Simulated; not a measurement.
Level of theory: DFT PBE, scalar-relativistic, plane waves, PAW. Settings: cutoff 420 eV, Γ-centred meshes spaced at most about 0.3 Å⁻¹, and about 0.25 Å⁻¹ or finer for metals (2π included), Gaussian smearing. No spin polarisation.

All energies are static (0 K, no zero-point motion).

Problem. Which of these relaxed structures of Ta2N is the lowest in energy?
A.

```
CELL_PARAMETERS angstrom
-1.39060 1.39060 5.11142
1.39060 -1.39060 5.11142
1.39060 1.39060 -5.11142
ATOMIC_POSITIONS crystal
Ta 0.36511 0.36511 0.00000
Ta 0.63489 0.63489 0.00000
N 0.00000 0.00000 0.00000
```

B.

```
CELL_PARAMETERS angstrom
5.31413 0.00000 0.00000
-2.65707 4.60218 0.00000
0.00000 0.00000 4.95549
ATOMIC_POSITIONS crystal
Ta 0.66690 0.66690 0.75301
Ta 0.00000 0.33310 0.75301
Ta 0.33310 0.00000 0.75301
Ta 0.33310 0.33310 0.24699
Ta 0.00000 0.66690 0.24699
Ta 0.66690 0.00000 0.24699
N 0.66667 0.33333 0.50000
N 0.33333 0.66667 0.50000
N 0.00000 0.00000 0.00000
```

C.

```
CELL_PARAMETERS angstrom
-2.72575 2.72575 2.61530
2.72575 -2.72575 2.61530
2.72575 2.72575 -2.61530
ATOMIC_POSITIONS crystal
Ta 0.18139 0.68139 0.86278
Ta 0.68139 0.81861 0.50000
Ta 0.81861 0.31861 0.13722
Ta 0.31861 0.18139 0.50000
N 0.75000 0.75000 0.00000
N 0.25000 0.25000 0.00000
```

Solution. B. The next of these, C, lies 0.65 eV/atom higher. Forms: B P-31m; C I4/mcm; A I4/mmm. Counting N atoms around Ta (those within 1.25 times the shortest such distance or 1.15 times the sum of covalent radii): B has Ta 3; C has Ta 4; A has Ta 4. Origin: A and C, invented; B, reached from a Materials Project cell.

Spin–orbit coupling, which can matter for Ta, is left out. A magnetic state wasn't ruled out in cells without spin, among them P-31m, I4/mmm. Cells relaxed within their symmetry can be saddle points. Some candidate types were left out of the draw beforehand, so a known form may be missing.
